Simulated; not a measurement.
**Rb2O: the cell at several levels of theory**

An exercise on one series of results from a longer session: the logs are not shown, and one member is left open.

Program: an electronic-structure code. PAW datasets, plane waves, zero pressure. Spin-unpolarised throughout; all numbers are computed.

## The structure to begin with

The symmetry is Fm-3m (No. 225, cubic); a = 6.740 Å in the conventional setting, 25.52 Å³ an atom. Near Rb stand 4 O at 2.92 Å; near O stand 8 Rb at 2.92 Å.

Coordinates:

```
CELL_PARAMETERS angstrom
0.00000 3.37000 3.37000
3.37000 0.00000 3.37000
3.37000 3.37000 0.00000
ATOMIC_POSITIONS crystal
Rb 0.25000 0.25000 0.25000
Rb 0.75000 0.75000 0.75000
O 0.00000 0.00000 0.00000
```

Set-up of the first run:

Input file input.yaml:

```yaml
crystal:
  lattice:
    - [0.0, 3.37, 3.37]
    - [3.37, 0.0, 3.37]
    - [3.37, 3.37, 0.0]
  atoms:
    - { symbol: Rb, position: [0.25, 0.25, 0.25] }
    - { symbol: Rb, position: [0.75, 0.75, 0.75] }
    - { symbol: O, position: [0.0, 0.0, 0.0] }
kpoints:
  mp_grid: { grid: [6, 6, 6] }
hamiltonian:
  xc: pbe
scf:
  occupations: { method: fermi_dirac, width: 0.02 }
relax:
  f_tol: 0.005
  cell: {}
```

On the command line:

```bash
dft run input.yaml --threads 2 --pin off --max-ram 2211MiB --backend cpu --events-out ev --progress --plain --runs-dir out
```

Among the steps run: Relaxation with PBE; Relaxing with r2SCAN; Relaxation with PBEsol; Relaxing with LDA; HSE06: cell and atoms.

One table of the session follows, with a row left open; its other results are not shown here.

| level | a (Å) | volume (Å³/atom) |
| --- | --- | --- |
| PBE | 6.869 | 27.004 |
| r2SCAN | 6.749 | 25.623 |
| PBEsol | 6.690 | 24.950 |
| LDA | ? | ? |
| HSE06 | 6.775 | 25.920 |

Estimate the missing values for LDA.

The run gave: a (Å): 6.535; volume (Å³/atom): 23.256. In the column «a (Å)» it is the lowest.

The volume runs from LDA (least) to PBE (most), a spread of 16.1 %, or 5.1 % in length if all axes shared it alike. The meshes differ: PBE 6×6×6, r2SCAN 6×6×6, PBEsol 6×6×6, LDA 6×6×6, HSE06 4×4×4.

Wall time of the runs with 3 atoms in the input: LDA relaxation, 3.5 s; PBE relaxation, 3.6 s; PBEsol relaxation, 3.7 s; r2SCAN relaxation, 5.6 s; HSE06 relaxation, 18 s. They ran on 2 threads (processor not recorded). The times give a sense of scale, and aren't a controlled comparison. The program was a development build.
